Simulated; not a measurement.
# MgS: the effect of functional

Crystal: MgS.

```
S Mg
1.0
     4.03462    0.00000    0.00000
    -2.01731    3.49409    0.00000
     0.00000    0.00000    6.43229
S Mg
2 2
Direct
  0.66667 0.33333 0.87924
  0.33333 0.66667 0.37924
  0.33333 0.66667 0.99575
  0.66667 0.33333 0.49575
```

The cell comes from a database or a generator and needn't be the stable form of this composition.

Alike in all runs:

* Program: an electronic-structure code
* Task: band structure
* Potentials or basis: all-electron LAPW, scalar-relativistic
* Basis error allowed: 0.002 eV/atom
* k mesh: 8 × 8 × 4
* Occupations: fermi-dirac, width 0.05 eV
* Spin: no spin polarisation

| functional | cutoff | gap on the mesh (eV) | pressure (GPa) | largest force (eV/Å) |
| --- | --- | --- | --- | --- |
| LDA | 192 eV (chosen from the basis error) | 3.15 | -2.1 | 0.05 |
| PBEsol | 192 eV (chosen from the basis error) | ? | ? | ? |
| r2SCAN | 191 eV (chosen from the basis error) | 4.12 | 0.0 | 0.05 |

Task: What does the run with functional PBEsol give?

Result: gap on the mesh 3.27 eV; pressure -0.3 GPa; largest force 0.04 eV/Å.

Runs at the PBE level aren't shown here.

Wall times with 4 atoms in the input: PBEsol band structure, 11 s; LDA band structure, 11 s; r2SCAN band structure, 14 s. They ran on 2 threads of Intel Xeon at 2.7 GHz. Each time covers all that its run computed. The hosts were shared with other jobs. The program was a development build.
